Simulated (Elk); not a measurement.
# Si2W: the change of largest V_zz with volume scale

All-electron APW+lo DFT of a crystal at fixed atoms, scaled to volume_scale times the given cell; pressure positive in compression, energy less spherical unpolarised free atoms, largest_vzz the field gradient of largest size among the nuclei. The results are calculated, by Elk 11.2.3 patched.

The cell before it is scaled or strained (space group I4/mmm, No. 139):
```
Si2W
1.0
     -1.6060     1.6060     3.9400
      1.6060    -1.6060     3.9400
      1.6060     1.6060    -3.9400
Si W
2 1
Direct
  0.33300 0.33300 0.00000
  0.66700 0.66700 0.00000
  0.00000 0.00000 0.00000
```

Settings of every row: method all-electron APW+lo; functional PBE; relativity scalar; k mesh 14x14x14; filling fermi-dirac; smearing width 0.0272 eV; radius times cutoff 8; density cutoff 16 1/bohr; wave l max 10; potential l max 7; inner l max 3; radial mesh scale 2; empty states per atom 8; radial step 4; loop limit 120; point nuclei yes; added local orbitals Si d.

Atom:
| element | start moment (sign of the seed field) | sphere radius (Å) |
| --- | --- | --- |
| Si | 0 | 1.0636 |
| Si | 0 | 1.0636 |
| W | 0 | 1.3494 |

Limits: field gradient without spin-orbit coupling on heavy atoms; no gap: field gradients move with the k mesh; no spin-orbit coupling on heavy atoms.

| row | volume scale | V (Å³/atom) | largest V_zz (1e21 V/m^2) |
| --- | --- | --- | --- |
| 1 | 0.94 | 12.737 | -14.27 |
| 2 | 0.96 | 13.008 | -13.732 |
| 3 | 0.98 | 13.279 | -13.218 |
| 4 | 0.99 | 13.414 | -12.97 |
| 5 | 1 | 13.55 | -12.729 |
| 6 | 1.01 | 13.685 | -12.498 |
| 7 | 1.02 | 13.821 | -12.278 |
| 8 | 1.04 | 14.092 | -11.871 |
| 9 | 1.06 | 14.363 | ? |

Question: what largest V_zz should row 9 give?

Worked fit of largest V_zz. Take t = volume scale − 0.99. The shown rows have t = -0.05, -0.03, -0.01, 0, 0.01, 0.02, 0.03, 0.05. Least squares give largest V_zz = −12.9682 + 24.08 × t − 40.78 × t² 1e21 V/m^2; a straight line predicts inner rows, each left out in turn, worse (root mean square 0.03 against 0.0053 1e21 V/m^2). The rows lie off it by 0.004, -0.005, -0.005, -0.002, 0.002, 0.005, 0.005, -0.005 (root mean square 0.0043 1e21 V/m^2), a smooth pattern that one more power would take up: the form is only approximate. The withheld row has t = 0.07, so the fit gives −12.9682 + 24.08 × (0.07) − 40.78 × (0.07)² = -11.482 1e21 V/m^2.

The calculation gave -11.487 1e21 V/m^2. The fit lies 0.005 1e21 V/m^2 (0.18 % of the column's range) above it; its largest miss of a shown row is 0.005 1e21 V/m^2. This row lies beyond the range of the fit.

Cost: 9 timed runs behind this (inputs of 3 atoms) needed 2.9 to 7.4 min of wall time each (median 3.6 min), on one thread of various Arm Neoverse and Intel Xeon processors. Launch command: `OMP_NUM_THREADS=1 elk`. The hosts were shared, so the times are rough.
